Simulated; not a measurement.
Crystal: CaCo2As2.

```xyz
5
Lattice="-2.0044 2.0044 5.0470 2.0044 -2.0044 5.0470 2.0044 2.0044 -5.0470" Properties=species:S:1:pos:R:3 pbc="T T T"
As    0.0000    0.0000    6.4250
As    0.0000    0.0000    3.6690
Co    2.0044    0.0000    2.5235
Co    0.0000    2.0044    2.5235
Ca    0.0000    0.0000    0.0000
```

The cell is a database's computed one.

Base run:

| Property | Result |
| --- | --- |
| Program | unnamed code |
| Functional | r2SCAN |
| Potentials or basis | built-in PAW |
| Cutoff | 500 eV (not typed: the program's choice for these potentials) |
| k mesh | 7 × 7 × 7 |
| Occupations | fermi-dirac, width 0.05 eV |
| Spin | collinear spin, antiferromagnetic start |
| Starting moments | [0.0, 0.0, 2.0, -2.0, 0.0] μB |

Its results: band gap on the k mesh none (metal or under the smearing width); pressure 0.0 GPa; net moment 1.61 μB per cell; site moments As +0.00; Co +0.84; Ca +0.00 μB; largest force 0.018 eV/Å.

The run is repeated on the same cell with these changes: hubbard terms from none to Co d U = 2 eV; hubbard projectors from none to ortho-atomic (the default). What comes out?

Band gap on the k mesh none (metal or under the smearing width); pressure 10.7 GPa; net moment 0.00 μB per cell; site moments As +0.00; Co +1.55, -1.55; Ca -0.00 μB; largest force 1.765 eV/Å.

Caveats: the magnetic or orbital state may not be the lowest; the PAW data sets come from PBE, with cores solved anew for the run's functional, which leaves a small shift of forces and pressure; the density of states is complete only up to the lowest level of the last band computed; the starting moments weren't kept (some runs); the U is typed as a test and isn't derived for this compound (some runs); forces of over 1 eV/Å show positions far from the minimum, so gaps and moduli don't describe the material at rest (some runs).

Time and hardware: of two timed runs behind this (inputs of 5 atoms), the shorter took 8.5 min of wall time and the longer 12 min, on 2 threads of Arm Neoverse V2. Launch command: `dft run input.yaml --threads 2 --pin off --max-ram 5632MiB --backend cpu --events-out ev --progress --plain --runs-dir out`. The hosts were shared with other jobs. The program was a development build.
